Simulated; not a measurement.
A relaxation computed with an electronic-structure code, from input to last step.

```yaml
crystal:
  lattice:
    - [4.0, 0.0, 0.0]
    - [0.0, 4.0, 0.0]
    - [0.0, 0.0, 4.0]
  atoms:
    - { symbol: K, position: [0.0, 0.0, 0.0] }
    - { symbol: Ni, position: [0.5, 0.5, 0.5], spin: 1.85 }
    - { symbol: F, position: [0.5, 0.5, 0.0] }
    - { symbol: F, position: [0.0, 0.5, 0.5] }
    - { symbol: F, position: [0.5, 0.0, 0.5] }
basis:
  ecutwfc: 420
kpoints:
  mp_grid: { grid: [8, 8, 8] }
hamiltonian:
  xc: pbe
scf:
  occupations: { method: gaussian, width: 0.02 }
output:
  forces: true
  stress: true
  eigenvalues: true
  populations: true
  write_density: true
  write_potential: true
  elf: true
  volumetric_format: npy
magnetization:
  spin_polarized: true
relax:
  adjacent_minimum: "off"
  f_tol: 0.005
  max_steps: 80
  cell: { stress_tol: 0.05 }
```

```bash
dft run input.yaml --threads 1 --pin off --max-ram 2560MiB --backend cpu --events-out ev --progress --plain --runs-dir out
```

Method: DFT PBE, scalar-relativistic, plane waves, PAW.

Of 8 frames 8 are shown, positions in Å and forces in eV/Å; the SCF threshold varies from step to step. Steps run on the plane waves of an earlier cell, with a Pulay correction in the pressure. The basis is chosen afresh for the last frame, the zero of the energies, and at times for earlier ones too; energy and pressure step there, also at an unchanged geometry. Here that happened at step 5 (-3 meV/atom, 0.5 GPa); the frames before carry an error of that size.

```xyz
5
Lattice="4.0000 0.0000 0.0000 0.0000 4.0000 0.0000 0.0000 0.0000 4.0000" Properties=species:S:1:pos:R:3:forces:R:3 pbc="T T T" step=1 free_energy_over_end_meV_per_atom=11.71 pressure_GPa=5.06
K     0.0000    0.0000    0.0000    0.0000    0.0000    0.0000
Ni    2.0000    2.0000    2.0000    0.0000    0.0000    0.0000
F     2.0000    2.0000    0.0000    0.0000    0.0000    0.0000
F     0.0000    2.0000    2.0000    0.0000    0.0000    0.0000
F     2.0000    0.0000    2.0000    0.0000    0.0000    0.0000
5
Lattice="4.0414 0.0000 0.0000 0.0000 4.0414 0.0000 0.0000 0.0000 4.0414" Properties=species:S:1:pos:R:3:forces:R:3 pbc="T T T" step=2 free_energy_over_end_meV_per_atom=4.35 pressure_GPa=2.01
K     0.0000    0.0000    0.0000    0.0000    0.0000    0.0000
Ni    2.0207    2.0207    2.0207    0.0000    0.0000    0.0000
F     2.0207    2.0207    0.0000    0.0000    0.0000    0.0000
F     0.0000    2.0207    2.0207    0.0000    0.0000    0.0000
F     2.0207    0.0000    2.0207    0.0000    0.0000    0.0000
5
Lattice="4.0697 0.0000 0.0000 0.0000 4.0697 0.0000 0.0000 0.0000 4.0697" Properties=species:S:1:pos:R:3:forces:R:3 pbc="T T T" step=3 free_energy_over_end_meV_per_atom=3.49 pressure_GPa=0.12
K     0.0000    0.0000    0.0000    0.0000    0.0000    0.0000
Ni    2.0349    2.0349    2.0349    0.0000    0.0000    0.0000
F     2.0349    2.0349    0.0000    0.0000    0.0000    0.0000
F     0.0000    2.0349    2.0349    0.0000    0.0000    0.0000
F     2.0349    0.0000    2.0349    0.0000    0.0000    0.0000
5
Lattice="4.0715 0.0000 0.0000 0.0000 4.0715 0.0000 0.0000 0.0000 4.0715" Properties=species:S:1:pos:R:3:forces:R:3 pbc="T T T" step=4 free_energy_over_end_meV_per_atom=3.54 pressure_GPa=0.00
K     0.0000    0.0000    0.0000    0.0000    0.0000    0.0000
Ni    2.0357    2.0357    2.0357    0.0000    0.0000    0.0000
F     2.0357    2.0357    0.0000    0.0000    0.0000    0.0000
F     0.0000    2.0357    2.0357    0.0000    0.0000    0.0000
F     2.0357    0.0000    2.0357    0.0000    0.0000    0.0000
5
Lattice="4.0715 0.0000 0.0000 0.0000 4.0715 0.0000 0.0000 0.0000 4.0715" Properties=species:S:1:pos:R:3:forces:R:3 pbc="T T T" step=5 free_energy_over_end_meV_per_atom=0.13 pressure_GPa=0.48
K     0.0000    0.0000    0.0000    0.0000    0.0000    0.0000
Ni    2.0357    2.0357    2.0357    0.0000    0.0000    0.0000
F     2.0357    2.0357    0.0000    0.0000    0.0000    0.0000
F     0.0000    2.0357    2.0357    0.0000    0.0000    0.0000
F     2.0357    0.0000    2.0357    0.0000    0.0000    0.0000
5
Lattice="4.0789 0.0000 0.0000 0.0000 4.0789 0.0000 0.0000 0.0000 4.0789" Properties=species:S:1:pos:R:3:forces:R:3 pbc="T T T" step=6 free_energy_over_end_meV_per_atom=0.26 pressure_GPa=0.05
K     0.0000    0.0000    0.0000    0.0000    0.0000    0.0000
Ni    2.0394    2.0394    2.0394    0.0000    0.0000    0.0000
F     2.0394    2.0394    0.0000    0.0000    0.0000    0.0000
F     0.0000    2.0394    2.0394    0.0000    0.0000    0.0000
F     2.0394    0.0000    2.0394    0.0000    0.0000    0.0000
5
Lattice="4.0797 0.0000 0.0000 0.0000 4.0797 0.0000 0.0000 0.0000 4.0797" Properties=species:S:1:pos:R:3:forces:R:3 pbc="T T T" step=7 free_energy_over_end_meV_per_atom=0.29 pressure_GPa=0.00
K     0.0000    0.0000    0.0000    0.0000    0.0000    0.0000
Ni    2.0399    2.0399    2.0399    0.0000    0.0000    0.0000
F     2.0399    2.0399    0.0000    0.0000    0.0000    0.0000
F     0.0000    2.0399    2.0399    0.0000    0.0000    0.0000
F     2.0399    0.0000    2.0399    0.0000    0.0000    0.0000
5
Lattice="4.0797 0.0000 0.0000 0.0000 4.0797 0.0000 0.0000 0.0000 4.0797" Properties=species:S:1:pos:R:3:forces:R:3 pbc="T T T" step=8 free_energy_over_end_meV_per_atom=0.00 pressure_GPa=0.02
K     0.0000    0.0000    0.0000    0.0000    0.0000    0.0000
Ni    2.0399    2.0399    2.0399    0.0000    0.0000    0.0000
F     2.0399    2.0399    0.0000    0.0000    0.0000    0.0000
F     0.0000    2.0399    2.0399    0.0000    0.0000    0.0000
F     2.0399    0.0000    2.0399    0.0000    0.0000    0.0000
```

The run took 110 s on 1 thread of AMD EPYC 7R43 64-Core Processor (Zen 3), on a shared host, peak memory 0.46 GiB.

The cell holds one magnetic atom, so it can only be ferromagnetic; an antiferromagnetic order may lie lower.